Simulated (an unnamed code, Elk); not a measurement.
Core levels of LiHg

```yaml
crystal:
  lattice:
    - [3.28700, 0.00000, 0.00000]
    - [0.00000, 3.28700, 0.00000]
    - [0.00000, 0.00000, 3.28700]
  atoms:
    - { symbol: Li, position: [0.00000, 0.00000, 0.00000] }
    - { symbol: Hg, position: [0.50000, 0.50000, 0.50000] }
```

Atom numbers follow the list: Li1, Hg2.

The cell is COD entry 9008816, as deposited and not checked against the literature; nothing was relaxed.

Method: DFT, PBE, all-electron APW+lo, Dirac cores, scalar-relativistic bands (Elk 11.2.3 with local patches).

Sampling and basis: a Γ-centred 10×10×10 k mesh, Fermi–Dirac smearing of 0.0816 eV, R·Kmax = 8 on the mean sphere radius, lmax = 10, no spin polarisation; the unnamed code's LAPW agrees with Elk's plain run of this crystal in finding no gap (where the two part, Elk's levels and gaps are left out).

Levels are Kohn–Sham eigenvalues in eV below the Fermi level. Cores are solved by the Dirac equation on point nuclei, without Breit or QED terms; the bands are scalar-relativistic. These are initial-state values: measured binding energies are usually larger (except deep s levels of the heaviest atoms), while splittings and shifts carry over better.

Hg2 (sphere radius 2.80 bohr, 78.99 e inside): 1s 83047.3, 2s 14704.7, 2p1/2 14105.6, 2p3/2 12157.5, 3s 3487.4, 3p1/2 3218.2, 3p3/2 2786.7, 3d3/2 2342.2, 3d5/2 2249.7, 4s 765.05, 4p1/2 649.71, 4p3/2 545.51, 4d3/2 357.32, 4d5/2 337.90, 4f5/2 95.74, 4f7/2 91.54, 5s 115.41

(1) What are the spin–orbit splittings of the core shells of Hg2?

Shifts from these values (positive: deeper below the Fermi level) under changes of the run:

```json
{"change": "volume scaled by 1.03", "Hg2 1s (eV)": "-0.05", "Hg2 5s (eV)": "-0.05"}
{"change": "volume scaled by 0.9405", "Hg2 1s (eV)": "+0.09", "Hg2 5s (eV)": "+0.11"}
{"change": "volume scaled by 0.97", "Hg2 1s (eV)": "+0.05", "Hg2 5s (eV)": "+0.05"}
{"change": "functional PBEsol", "Hg2 1s (eV)": "?", "Hg2 5s (eV)": "+0.01"}
{"change": "volume scaled by 1.06", "Hg2 1s (eV)": "-0.09", "Hg2 5s (eV)": "-0.10"}
{"change": "functional revPBE", "Hg2 1s (eV)": "?", "Hg2 5s (eV)": "+0.01"}
```

(2) Give the missing entry: row "functional PBEsol", column "Hg2 1s (eV)".

(3) Give the missing entry: row "functional revPBE", column "Hg2 1s (eV)".

## Answers

(1) 2p 1948.1 eV, 3p 431.5 eV, 3d 92.5 eV, 4p 104.2 eV, 4d 19.4 eV, 4f 4.2 eV.

(2) -28.95.

(3) +1.97.

Wall-clock with 2 atoms in the input: unnamed code, 14 s, on one thread of AMD EPYC 9R14 (Zen 4) or Arm Neoverse N1 (where recorded). Time covers all that its run computed. Some hosts were shared with other jobs. The unnamed code was a development build.
